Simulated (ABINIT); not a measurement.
MoPd in ABINIT: the effect of target pressure

MoPd:

```
Pd Mo
1.0
     1.38767    0.80117    4.64477
    -1.38767    0.80117    4.64477
     0.00000   -1.60234    4.64477
Pd Mo
1 1
Direct
  0.50000 0.50000 0.50000
  0.00000 0.00000 0.00000
```

The cell comes from a database or a generator and needn't be the stable form of this composition.

Alike in all runs:

```yaml
Program: ABINIT 10.8.3 (patched build)
Task: relaxation of cell and atoms
Functional: PBE
Potentials_or_basis: JTH PAW PBE v2.0
Cutoff: 599 eV
k_mesh: 7 × 7 × 7
Occupations: fermi-dirac, width 0.05 eV
Spin: no spin polarisation
```

Each run relaxes the cell or the atoms first.

```tsv
target pressure	relaxed volume (Å³/atom)
0 GPa	15.41
5 GPa	?
10 GPa	14.79
20 GPa	14.29
```

Question: What does the run with target pressure 5 GPa give?

Answer: Relaxed volume 15.09 Å³/atom.

Worked out: A straight line through the other rows of the relaxed volume, of slope -0.056 Å³/atom per GPa, gives 15.11 Å³/atom, against the run's 15.09.

Caveats: all runs use coarse meshes.

Run times: 4 timed runs behind this (PBE cell relaxation; inputs of 2 atoms) needed 17 to 23 min of wall time each, on one thread of Intel Xeon Platinum 8259CL (Skylake/Cascade Lake). Launch command: `abinit run.abi > log 2>&1`. The hosts were shared with other jobs.
